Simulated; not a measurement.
## Convergence of CdBr2

```yaml
crystal:
  lattice:
    - [1.97500, 1.14027, 6.22333]
    - [-1.97500, 1.14027, 6.22333]
    - [0.00000, -2.28053, 6.22333]
  atoms:
    - { symbol: Cd, position: [0.00000, 0.00000, 0.00000] }
    - { symbol: Br, position: [0.25000, 0.25000, 0.25000] }
    - { symbol: Br, position: [0.75000, 0.75000, 0.75000] }
```

Atom numbers follow the list: Cd1, Br2, Br3.

The cell is COD entry 9009124, as deposited and not checked against the literature; nothing was relaxed. Its inner coordinates are ideal values, not refined ones.

These are results of DFT, PBE, all-electron LAPW, scalar-relativistic, not measurements.

The runs use a Γ-centred 7×7×7 k mesh, Fermi–Dirac smearing of 0.02 eV, basis error target 1 meV/atom, no spin polarisation. One setting is then changed at a time.

```json
{"k mesh": "7×7×7 (base)", "free energy less the base's (meV/atom)": "0.0", "P (GPa)": "3.41", "gap on the mesh (eV)": "2.893", "force Br2 z (eV/Å)": "-0.228", "cutoff chosen (eV)": "237"}
{"k mesh": "2×2×2", "free energy less the base's (meV/atom)": "235", "P (GPa)": "?", "gap on the mesh (eV)": "?", "force Br2 z (eV/Å)": "-0.225", "cutoff chosen (eV)": "237"}
{"k mesh": "4×4×4", "free energy less the base's (meV/atom)": "4.3", "P (GPa)": "3.50", "gap on the mesh (eV)": "2.912", "force Br2 z (eV/Å)": "-0.228", "cutoff chosen (eV)": "237"}
{"k mesh": "5×5×5", "free energy less the base's (meV/atom)": "0.7", "P (GPa)": "3.43", "gap on the mesh (eV)": "2.886", "force Br2 z (eV/Å)": "-0.227", "cutoff chosen (eV)": "237"}
{"k mesh": "10×10×10", "free energy less the base's (meV/atom)": "0.0", "P (GPa)": "3.41", "gap on the mesh (eV)": "2.887", "force Br2 z (eV/Å)": "-0.228", "cutoff chosen (eV)": "237"}
```

(1) Give the missing entry: row "2×2×2", column "P (GPa)".

(2) Fill in "gap on the mesh (eV)" for the row "2×2×2".

Answers

(1) 6.26.

(2) 2.858.

Time and hardware: 5 timed runs behind this (inputs of 3 atoms) took 5.5 to 63 s of wall time each (median 13 s), on one thread of Intel Xeon at 2.7 GHz (where recorded). Launch command of the longest: `dft run input.yaml --threads 1 --pin off --max-ram 4096MiB --backend cpu --events-out ev --progress --plain --runs-dir out`. Some hosts were shared, so the times are rough. The program was a development build.
